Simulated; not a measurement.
## Defect calculation, host BN

Theory: DFT PBE+D3(BJ), scalar-relativistic, plane waves, PAW. Run with 420 eV cutoff, 2×2×2 k-mesh, shifted by half a step, Gaussian smearing of 0.01 eV, collinear spin.

Host crystal, relaxed:

```
B N
1.0
     1.25306    0.72345    3.29488
    -1.25306    0.72345    3.29488
     0.00000   -1.44691    3.29488
B N
1 1
Direct
  0.99970 0.99970 0.99970
  0.33274 0.33274 0.33274
```

Supercell of 32 atoms, rows in host cell vectors: -1 3 -1; -1 -1 3; 3 -1 -1. Atoms relax at the host's cell from a start displaced at random by 0.05 Å near the defect, so other minima may exist. The cell is small, so energies carry finite-size errors of tenths of an eV. The host's Kohn–Sham gap is 4.16 eV. Atoms are taken from and returned to the elements' standard states. Charged cells are corrected for image charges with the computed static dielectric tensor (mean 5.4) and aligned with the host's potential at far atoms (alignment terms reach 0.62 eV; the program doubts the alignment in some charges, where it is up to 0.62 eV). No band-filling term is added, and the Fermi level counts from the host's valence band top.

The defect is a foreign atom on a B site at (0.000, 0.000, 0.000) of the host cell.

| charge | E_f at the valence band top (eV) | over the neutral state (eV) | moment (μB) | largest move (Å) | atoms near the site |
| --- | --- | --- | --- | --- | --- |
| +1 | 2.67 | -1.63 | 1.00 | 1.26 | 3 N at 1.82 Å |
| 0 | 4.31 | 0.00 | 2.00 | 1.34 | 3 N at 1.88 Å, 3 N at 2.40 Å |
| -1 | 7.90 | 3.59 | 3.00 | 1.43 | 3 N at 1.96 Å, 3 N at 2.35 Å, 3 B at 2.40 Å |

Among the charges computed the stable one is +1 at the valence band top, changing to 0 at 1.63 eV, changing to -1 at 3.59 eV. Without the alignment that the program doubts, the level (0/-1) would lie at 4.21 eV, outside the gap, so these runs don't decide whether the defect changes charge there.

(1) Which element is it? Judge by the nearest distance in charge 0 and covalent radii.
A. Rb
B. V
C. Cs
D. Ba
E. H

Answers

(1) B. The nearest neighbour is N at 1.88 Å, and the summed covalent radii with N are 2.86 Å for Ba, 3.15 Å for Cs, 1.02 Å for H, 2.91 Å for Rb, 2.24 Å for V, so V fits best. Bonds can miss such sums by a tenth of an ångström or more.

This form isn't the usual stable structure of the compound.

Wall times, where recorded: PBE+D3(BJ) single point (32 atoms), 1.3 s on 4 threads of Intel Xeon Platinum 8259CL (Skylake/Cascade Lake); PBE+D3(BJ) cell relaxation, 6.8 s on one thread (processor not recorded); PBE+D3(BJ) relaxation (3 runs, 32 atoms), 47 s to 2.2 min each on 4 threads of Intel Xeon Platinum 8259CL (Skylake/Cascade Lake). Launch command of the longest: `dft run input.yaml --threads 4 --pin off --max-ram 10240MiB --backend cpu --events-out ev --progress --plain --runs-dir out`. Each time covers all that its run computed. Some machines were shared, so the times are rough. The program was a development build.
